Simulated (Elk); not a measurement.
**Density of states of BaHg**

```
CELL_PARAMETERS angstrom
4.17876 0.00000 0.00000
0.00000 4.17876 0.00000
0.00000 0.00000 4.17876
ATOMIC_POSITIONS crystal
Ba 0.00000 0.00000 0.00000
Hg 0.50000 0.50000 0.50000
```

Conventional cell: a = 4.179 Å, b = 4.179 Å, c = 4.179 Å, α = 90.00°, β = 90.00°, γ = 90.00°. Ba (atom 1) is surrounded by 8 Hg at 3.62 Å. Hg (atom 2) is surrounded by 8 Ba at 3.62 Å.

The cell is the one relaxed in the Materials Project (mp-2197), not relaxed further here; entries there can be hypothetical.

No spin–orbit coupling, which matters for the heavy atoms here.

Level of theory: DFT, PBE, all-electron APW+lo, Dirac cores, scalar-relativistic bands (Elk 11.2.3 with local patches).

Numerical set-up: a Γ-centred 8×8×8 k mesh, Fermi–Dirac smearing of 0.0544 eV, R·Kmax = 8 on the mean sphere radius, lmax = 10, no spin polarisation; Elk's stock basis has no local orbital for empty d or f shells, so empty levels can lie too high; no run of a second program bears this one out, and levels, gaps and moments can depend on Elk's basis and start.

States per eV and cell, averaged over 0.4 eV, from -5.9 to 3.9 eV, with energies (bin centres) from the Fermi level; empty bins are left out. The partial columns, the largest 5 alone, are parts inside the muffin-tin spheres by angular momentum, or the part between the spheres (interstitial), summed over atoms of an element.

| E (eV) | total | interstitial | Ba d | Hg p | Hg s | Ba p |
| --- | --- | --- | --- | --- | --- | --- |
| -5.8 | 0.15 | 0.07 | 0.00 | 0.00 | 0.07 | 0.00 |
| -5.4 | 0.34 | 0.15 | 0.00 | 0.00 | 0.16 | 0.01 |
| -5.0 | 0.62 | 0.26 | 0.00 | 0.00 | 0.30 | 0.03 |
| -4.7 | 1.68 | 0.66 | 0.03 | 0.01 | 0.87 | 0.06 |
| -4.3 | 1.87 | 0.71 | 0.05 | 0.01 | 1.00 | 0.05 |
| -3.9 | 0.41 | 0.15 | 0.01 | 0.00 | 0.22 | 0.00 |
| -3.5 | 0.10 | 0.04 | 0.00 | 0.00 | 0.06 | 0.00 |
| -3.1 | 0.01 | 0.00 | 0.00 | 0.00 | 0.01 | 0.00 |
| -2.0 | 0.02 | 0.01 | 0.00 | 0.00 | 0.00 | 0.00 |
| -1.6 | 0.17 | 0.11 | 0.01 | 0.03 | 0.00 | 0.00 |
| -1.2 | 0.52 | 0.34 | 0.04 | 0.09 | 0.01 | 0.01 |
| -0.8 | 1.35 | 0.87 | 0.14 | 0.24 | 0.01 | 0.03 |
| -0.4 | 2.19 | 1.39 | 0.24 | 0.39 | 0.02 | 0.06 |
| 0.0 | 1.62 | 1.00 | 0.20 | 0.29 | 0.03 | 0.04 |
| 0.4 | 1.41 | 0.84 | 0.20 | 0.25 | 0.02 | 0.05 |
| 0.7 | 2.23 | 1.32 | 0.46 | 0.29 | 0.02 | 0.07 |
| 1.1 | 1.40 | 0.81 | 0.35 | 0.14 | 0.02 | 0.03 |
| 1.5 | 2.16 | 1.21 | 0.57 | 0.21 | 0.05 | 0.03 |
| 1.9 | 3.08 | 1.70 | 0.87 | 0.31 | 0.04 | 0.05 |
| 2.3 | 2.10 | 1.11 | 0.57 | 0.30 | 0.02 | 0.04 |
| 2.7 | 1.64 | 0.87 | 0.42 | 0.21 | 0.03 | 0.04 |
| 3.1 | 1.02 | 0.53 | 0.31 | 0.09 | 0.01 | 0.02 |
| 3.4 | 2.08 | 1.03 | 0.81 | 0.08 | 0.01 | 0.03 |
| 3.8 | 2.27 | 1.09 | 0.92 | 0.05 | 0.03 | 0.04 |

Problem. Which of the resolved shells contributes most within 0.3 eV of the Fermi level?

Solution. Hg p, with 18 % of all states there; Ba d follows with 13 %.

Time and hardware: the Elk run behind this (2 atoms in its input) took 2.1 min of wall time on one thread of Arm Neoverse N1. Launch command: `OMP_NUM_THREADS=1 elk`. The host was shared with other jobs, which can slow a run.
